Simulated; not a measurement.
**NiO2: equation of state with PBEsol**

Crystal: NiO2.

```
CELL_PARAMETERS angstrom
1.40213 0.80952 6.97429
-1.40213 0.80952 6.97429
0.00000 -1.61904 6.97429
ATOMIC_POSITIONS crystal
Ni 0.00000 0.00000 0.00000
O 0.37879 0.37879 0.37879
O 0.62121 0.62121 0.62121
```

The cell comes from a database or a generator and needn't be the stable form of this composition.

```
Program             : unnamed code
Task                : equation of state
Functional          : PBEsol
Potentials or basis : all-electron LAPW, scalar-relativistic
Basis error allowed : 0.001 eV/atom
k mesh              : 11 × 11 × 11
Occupations         : fermi-dirac, width 0.05 eV
Spin                : collinear spin, ferromagnetic start
Starting moments    : [1.0, 0.0, 0.0] μB
```

* Equilibrium volume: 15.36 Å³/atom
* Bulk modulus at fixed shape and positions: 136 GPa
* Pressure derivative of the bulk modulus: 4.6

Energy against volume, from the lowest point:
| volume (Å³/atom) | energy (meV/atom) |
| --- | --- |
| 14.882 | 6.18 |
| 15.199 | 0.15 |
| 15.516 | 0.00 |
| 15.832 | 5.09 |
| 16.149 | 14.85 |
| 16.466 | 28.76 |
| 16.782 | 46.38 |

All runs of the series together: 5.8 min on 4 threads of Intel(R) Xeon(R) Platinum 8488C (Sapphire Rapids) (shared host).

Caveat: the cell was scaled at fixed shape and fractional positions, which overstates the stiffness of a crystal with free parameters, most of all of layers and chains; the starting moments weren't kept.
